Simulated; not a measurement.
Structure: COD 4320809, as refined from experiment and not relaxed. It was measured hot, at 423 K.

An input for NaCl: DFT, PBE, all-electron LAPW, scalar-relativistic.

Command: `dft run input.yaml --threads 1 --pin off --max-ram 2048MiB --backend cpu --events-out ev --progress --plain --runs-dir out` The run took about 6.7 s on 1 thread of a shared machine.

```yaml
crystal:
  lattice:
    - [0.0, 2.83175, 2.83175]
    - [2.83175, 0.0, 2.83175]
    - [2.83175, 2.83175, 0.0]
  atoms:
    - { symbol: Na, position: [0.0, 0.0, 0.0] }
    - { symbol: Cl, position: [0.5, 0.5, 0.5] }
kpoints:
  mp_grid: { grid: [7, 7, 7] }
  band_path:
    path:
      - [0.0, 0.0, 0.0]
      - [0.5, 0.0, 0.5]
      - [0.625, 0.25, 0.625]
      - [0.375, 0.375, 0.75]
      - [0.0, 0.0, 0.0]
      - [0.5, 0.5, 0.5]
      - [0.5, 0.25, 0.75]
      - [0.5, 0.0, 0.5]
    npoints: 8
scf:
  occupations: { method: fermi_dirac, width: 0.03 }
hamiltonian:
  xc: pbe
  pseudopotentials: { kind: all_electron, lapw: { basis_error: 0.00025 } }
output:
  forces: true
  stress: true
  eigenvalues: true
  populations: true
  dos: { projected: true, de: 0.2, e_range: [-14, 8] }
```

Set-up and iterations as logged by the program (the results part is left out, to be predicted):

```
Na: projections on atomic orbitals take those of the free atom 1s2 2s2 2p6 3s1, of charge +0.00 (hamiltonian.pseudopotentials.projection_atoms)
Cl: projections on atomic orbitals take those of the free atom 1s2 2s2 2p6 3s2 3p5, of charge +0.00 (hamiltonian.pseudopotentials.projection_atoms)
LAPW: plane waves up to 7.128 Å⁻¹, error target 2.5e-4 eV per atom; small_component_spin mean_spin; Na in spheres of 1.414 Å, 9 of its electrons in bands, Dirac shells []; Cl in spheres of 1.418 Å, 15 of its electrons in bands, Dirac shells []
Engine: dft
Pseudopotentials: kind: all_electron
Pseudopotential: Na, LAPW, valence charge 9, Koelling and Harmon's equation, gaussian nucleus
Pseudopotential: Cl, LAPW, valence charge 15, Koelling and Harmon's equation, gaussian nucleus
Functional definition: PBE
  parameter kappa = 0.804
  parameter beta = 0.06672455060314922
  exchange = pbe_x(kappa = kappa, mu = beta*pi^2/3)
  correlation = pbe_c(beta = beta)
Crystal: 2 atoms, lattice volume = 45.415 Å³
Basis set: ecut = 193.55645920998683 eV, 283 PW (Γ), exchange–correlation at level 2
Bands: 16, of which v1, the nominal top of the filled ones, is band 12 counted from 1 (11 counted from 0)
Symmetry: 48 space group operations
Space group: Fm-3m (ITA 225), of the structure as read, at distance tolerance 3.6e-5 Å
k-points: 20 of 343
Non-local potential: Na, projectors of the file, none
Non-local potential: Cl, projectors of the file, none
Initial density: superposition of atomic densities (chi_scale 0.1, normalization cell, long waves kept (reshape's long-wave potential 0.00 eV rms))
Initial wavefunctions: plane waves of lowest kinetic energy (no species holds an atomic orbital)
Functional: x = pbe(κ = 0.804, μ = 0.2195149727645171), c = pbe(β = 0.06672455060314922)
iter 1 solved again at ethr=1.70e-3 eV; its pass at ethr=1.00e-1 eV (dr2=4.07e-1 eV) is discarded
SCF iter   1: F=—  HF=-16981.943935 eV  |F-HF|=—  |Δ(HF+E_count)|=         —  Δρ=2.14e-2  dr2=4.07e-1  ethr=1.70e-3  ⟨swp⟩=2.0  Hψ=2040  notcnv=0
iter 2 solved again at ethr=7.71e-5 eV; its pass at ethr=1.69e-3 eV (dr2=1.85e-2 eV) is discarded
SCF iter   2: F=—  HF=-16981.739121 eV  |F-HF|=—  |Δ(HF+E_count)|=   2.05e-1  Δρ=4.76e-3  dr2=1.85e-2  ethr=7.71e-5  ⟨swp⟩=2.0  Hψ=1670  notcnv=0
SCF iter   3: F=—  HF=-16981.743123 eV  |F-HF|=—  |Δ(HF+E_count)|=         —  Δρ=2.83e-3  dr2=6.92e-3  ethr=7.71e-5  ⟨swp⟩=2.6  Hψ=980  notcnv=0
the basis was enlarged: its passes take 374.3 KiB over the memory plan, 1 of 1 planned eigensolver slots
SCF iter   4: F=—  HF=-16981.746944 eV  |F-HF|=—  |Δ(HF+E_count)|=   3.82e-3  Δρ=1.88e-4  dr2=2.13e-5  ethr=2.88e-5  ⟨swp⟩=2.9  Hψ=1001  notcnv=0
SCF iter   5: F=—  HF=-16981.747007 eV  |F-HF|=—  |Δ(HF+E_count)|=   6.38e-5  Δρ=4.49e-5  dr2=1.10e-6  ethr=8.89e-8  ⟨swp⟩=3.0  Hψ=936  notcnv=0
SCF iter   6: F=—  HF=-16981.747011 eV  |F-HF|=—  |Δ(HF+E_count)|=   3.14e-6  Δρ=1.48e-5  dr2=1.29e-7  ethr=4.57e-9  ⟨swp⟩=3.0  Hψ=940  notcnv=0
SCF iter   7: F=-16981.747011 eV  HF=-16981.747011 eV  |F-HF|=3.21e-9  |Δ(HF+E_count)|=   5.56e-7  Δρ=1.15e-6  dr2=8.73e-10  ethr=5.39e-10  ⟨swp⟩=3.0  Hψ=950  notcnv=0
```

What pressure will this run report?

0.43 GPa (positive in compression).

Is there a band gap?

5.06 eV, direct at Γ.
